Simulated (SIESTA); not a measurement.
MnAu:

```xyz
2
Lattice="3.1887 0.0000 0.0000 0.0000 3.1887 0.0000 0.0000 0.0000 3.3099" Properties=species:S:1:pos:R:3 pbc="T T T"
Au    0.0000    0.0000    0.0000
Mn    1.5944    1.5944    1.6549
```

The cell comes from a database or a generator and needn't be the stable form of this composition.

Base run:

- Program: SIESTA 5.4.2
- Functional: PBE
- Potentials or basis: PseudoDojo 0.4 standard (PBE files)
- Basis: DZP (energy shift 0.003 Ry; two zetas on semicore shells)
- Grid cutoff: 800 Ry
- Energy shift: 0.003 Ry
- k mesh: 8 × 8 × 8
- Occupations: fermi-dirac, width 0.05 eV
- Spin: collinear spin, ferromagnetic start
- Starting moments: [0.0, 4.0] μB
- Fixed moment: 3 μB

Its results: pressure -7.6 GPa; site moments Au -0.40; Mn +3.40 μB.

Question: After a change of settings the same cell gave: pressure -13.1 GPa; site moments Au -0.32; Mn +2.32 μB. Which change was it?
A. fixed moment from 3 μB to 5 μB
B. fixed moment from 3 μB to 4 μB
C. fixed moment from 3 μB to 2 μB

Answer: C.

Caveats: short orbitals over semicore shells can move pressures by several GPa; the basis of atomic orbitals isn't converged, which shifts pressures, moduli and gaps; the total moment is fixed, so each spin has its own Fermi level; the moment is held away from its start (some runs).

Time and hardware: 4 timed runs behind this (PBE single point; inputs of 2 atoms) needed 1.9 to 3.2 min of wall time each, on one thread of Intel Xeon Platinum 8488C (Sapphire Rapids). Launch command of the longest: `siesta MnAu.fdf > MnAu.out 2>&1`. The hosts were shared with other jobs, which can slow a run.
